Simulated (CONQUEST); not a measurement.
Crystal: LiHg.

```
Hg Li
1.0
     3.28700    0.00000    0.00000
     0.00000    3.28700    0.00000
     0.00000    0.00000    3.28700
Hg Li
1 1
Direct
  0.50000 0.50000 0.50000
  0.00000 0.00000 0.00000
```

Base run:

```yaml
Program: CONQUEST 1.3
Functional: PBE
Potentials_or_basis: PseudoDojo NC PBE, DZP, grid cutoff 120 Ha
k_mesh: 8 × 8 × 8
Occupations: fermi-dirac, width 0.05 eV
Spin: no spin polarisation
```

Its results: band gap on the k mesh none (metal or under the smearing width); pressure 3.4 GPa.

Problem. The run is repeated on the same cell with these changes: potentials or basis from PseudoDojo NC PBE, DZP, grid cutoff 120 Ha to PseudoDojo NC PBE, SZ, grid cutoff 120 Ha. What comes out?

Solution. Band gap on the k mesh none (metal or under the smearing width); pressure 20.7 GPa.

Caveats: the basis of atomic orbitals isn't converged, which shifts pressures, moduli and gaps; the atomic basis is small (some runs); so large a pressure means that the cell lies far from this level's equilibrium, or that cutoff or potentials fall short (some runs).

Timing: of two timed runs behind this (PBE single point), the shorter took 11 s of wall time and the longer 37 s, on one thread of AMD EPYC 9R45 (Zen 5) or Intel Xeon Platinum 8488C (Sapphire Rapids). Launch command of the longer: `Conquest`. The hosts were shared with other jobs.
